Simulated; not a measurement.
Crystal: Ta2C.

```
Ta C
1.0
     3.10590    0.00000    0.00000
    -1.55295    2.68979    0.00000
     0.00000    0.00000    4.94640
Ta C
2 1
Direct
  0.66667 0.33333 0.74799
  0.33333 0.66667 0.25201
  0.00000 0.00000 0.00000
```

A run of the program on this cell left the log below. Logs are shortened: lines on timing, memory, paths and dates and some standing lists are left out, and cuts for length are marked.

```text
Warning: RAYON_NUM_THREADS=2 ignored (pool sized by the plan → 2); use --threads N
LAPW: plane waves up to 9.101 Å⁻¹, error target 2.0e-3 eV per atom; small_component_spin mean_spin; C in spheres of 0.890 Å, 6 of its electrons in bands, Dirac shells []; Ta in spheres of 1.293 Å, 43 of its electrons in bands, Dirac shells [] (how accurate: hamiltonian.pseudopotentials.lapw.basis_error, Limitations)
Engine: dft, aarch64-unknown-linux-gnu
Pseudopotentials: kind: all_electron
Pseudopotential: Ta, LAPW, valence charge 43, lapw/all_electron/scalar/gaussian/Ta, Koelling and Harmon's equation, gaussian nucleus
Pseudopotential: C, LAPW, valence charge 6, lapw/all_electron/scalar/gaussian/C, Koelling and Harmon's equation, gaussian nucleus
Functional definition: PBEsol
  exchange = pbesol_x
  correlation = pbesol_c
Crystal: 3 atoms, lattice volume = 41.323 Å³
Basis set: ecut = 315.5527525533802 eV, 537 PW (Γ), exchange–correlation at level 2
Bands: 56, of which v1, the nominal top of the filled ones, is band 46 counted from 1 (45 counted from 0)
Symmetry: 12 space group operations
[... 34 lines left out ...]
  E_xc         = -17136.337224
  E_electrostatic = -1781319.640050  (all electrons and nuclei)
  E_smearing   = -0.006998  (= −TS)
  E_closure    = 0.000000  (closes the sum)
  E_atoms      = -849888.786370  (free atoms, spherical and without spin; not in F)
  Σ components = -849921.346019   (vs F -849921.346019, Δ=0.00e0)
  Basis errors (estimates in eV, not in F): energy 7.4e-4 per atom: plane waves 7.0e-4 (3.9e-4 summed), levels above the bands 2.7e-105, relativity 6.9e-8, radial functions 3.7e-5, core shells 3.2e-7; eigenvalues (radial functions only) 1.1e-5; not estimated: angular momenta, meshes, grids; target (lapw.basis_error) 2.0e-3; muffin-tin radii C 0.890 Å, Ta 1.293 Å
--- Forces (eV/Å), atoms counted from 1 ---
  atom   1  Ta    -0.00000000    -0.00000000     0.00172367
  atom   2  Ta     0.00000000     0.00000000    -0.00172367
  atom   3  C      0.00000000    -0.00000000     0.00000000
  max |Σ_I F_I| component: 2.17e-19 eV/Å
--- Stress (GPa, compression-positive) ---
       -2.879907       0.000000       0.000000
        0.000000      -2.879907      -0.000000
        0.000000      -0.000000      -3.738223
  P = ⅓ Tr σ = -3.1660 GPa (-31.660 kbar)
--- Band table (eV; the first three rows and the last of 72) ---
  k-point 0: bands = ["-370.9341", "-370.9341", "-370.9341", "-370.9341", "-370.9218", "-370.9218", "-240.4101", "-192.7182", "-192.7182", "-192.7182", "-192.7182", "-192.7007", "-192.7007", "-192.7007", "-192.7007", "-192.7005", "-192.7005", "-44.0135", "-43.9458", "-11.0084", "-10.3202", "-10.3202", "-10.2085", "-10.2085", "-10.1308", "4.1806", "4.1860", "4.2034", "4.2034", "4.2037", "4.2161", "4.2161", "4.2239", "4.2239", "4.2301", "4.2359", "4.2381", "4.2449", "4.2449", "10.8173", "16.9281", "20.1732", "20.1732", "20.7495", "23.7371", "24.2639", "24.2639", "24.8855", "24.8855", "26.1402", "26.1402", "26.6533", "31.1496", "32.4177", "32.4177", "34.3121"]
  k-point 1: bands = ["-370.9341", "-370.9341", "-370.9341", "-370.9341", "-370.9218", "-370.9218", "-240.4101", "-192.7182", "-192.7182", "-192.7182", "-192.7182", "-192.7007", "-192.7007", "-192.7007", "-192.7007", "-192.7005", "-192.7005", "-44.0090", "-43.9504", "-10.9537", "-10.3128", "-10.3128", "-10.2160", "-10.2160", "-10.1930", "4.1799", "4.1852", "4.2009", "4.2009", "4.2062", "4.2131", "4.2131", "4.2282", "4.2282", "4.2289", "4.2360", "4.2379", "4.2462", "4.2462", "10.9297", "16.7325", "20.1069", "20.1069", "20.9244", "23.4388", "24.0170", "24.0170", "25.1779", "25.1779", "26.5356", "26.5356", "27.0495", "30.3405", "31.7561", "31.7561", "35.2180"]
  k-point 2: bands = ["-370.9341", "-370.9341", "-370.9341", "-370.9341", "-370.9218", "-370.9218", "-240.4101", "-192.7182", "-192.7182", "-192.7182", "-192.7182", "-192.7007", "-192.7007", "-192.7007", "-192.7007", "-192.7005", "-192.7005", "-43.9966", "-43.9628", "-10.8025", "-10.3592", "-10.2927", "-10.2927", "-10.2363", "-10.2363", "4.1794", "4.1829", "4.1984", "4.1984", "4.2068", "4.2068", "4.2120", "4.2255", "4.2364", "4.2366", "4.2366", "4.2375", "4.2472", "4.2472", "11.1742", "16.3304", "19.9874", "19.9874", "21.4004", "22.8108", "23.6366", "23.6366", "25.9994", "25.9994", "27.1172", "27.1172", "27.7485", "29.3427", "30.4508", "30.4508", "35.1912"]
  k-point 71: bands = ["-370.9341", "-370.9341", "-370.9341", "-370.9341", "-370.9218", "-370.9218", "-240.4101", "-192.7182", "-192.7182", "-192.7182", "-192.7182", "-192.7007", "-192.7007", "-192.7007", "-192.7007", "-192.7005", "-192.7005", "-43.9394", "-43.9393", "-10.8553", "-10.8425", "-10.6782", "-10.6459", "-10.2893", "-10.2879", "4.1967", "4.1969", "4.2069", "4.2147", "4.2167", "4.2170", "4.2177", "4.2204", "4.2207", "4.2229", "4.2247", "4.2259", "4.2382", "4.2404", "12.7603", "17.9101", "18.2192", "19.6014", "22.2920", "22.5379", "22.6536", "24.7752", "25.7208", "26.9359", "28.4608", "29.1450", "30.6914", "31.2780", "31.7951", "32.3636", "35.6138"]
```

Write the input and the command behind it.

Band structure with PBEsol, no spin polarisation. The files as run (others can give the same):

input.yaml
```yaml
crystal:
  lattice:
    - [3.1059, 0.0, 0.0]
    - [-1.55295, 2.6897883016, 0.0]
    - [0.0, 0.0, 4.9464]
  atoms:
    - { symbol: Ta, position: [0.6666666667, 0.3333333333, 0.74799] }
    - { symbol: Ta, position: [0.3333333333, 0.6666666667, 0.25201] }
    - { symbol: C, position: [0.0, 0.0, 0.0] }
kpoints:
  mp_grid: { grid: [10, 10, 6] }
  band_path:
    path:
      - [0.0, 0.0, 0.0]
      - [0.5, 0.0, 0.0]
      - [0.3333333333, 0.3333333333, 0.0]
      - [0.0, 0.0, 0.0]
      - [0.0, 0.0, 0.5]
      - [0.5, 0.0, 0.5]
      - [0.3333333333, 0.3333333333, 0.5]
      - [0.0, 0.0, 0.5]
    npoints: 8
scf:
  occupations: { method: fermi_dirac, width: 0.05 }
hamiltonian:
  xc: pbesol
  pseudopotentials: { kind: all_electron, lapw: { basis_error: 0.002 } }
output:
  forces: true
  stress: true
  eigenvalues: true
```

Potentials or basis: all-electron LAPW, scalar-relativistic.
Command:
```console
$ dft run input.yaml --threads 2 --pin off --max-ram 8192MiB --backend cpu --events-out ev --progress --plain --runs-dir out
```

Caveat: spin-orbit coupling is left out, which moves the levels of the heavy elements.

Time and hardware: the PBEsol band structure behind this (3 atoms in its input) took 31 s on 2 threads of Arm Neoverse V2, with a peak memory of 0.54 GiB. The host was shared with other jobs. The program was a development build.
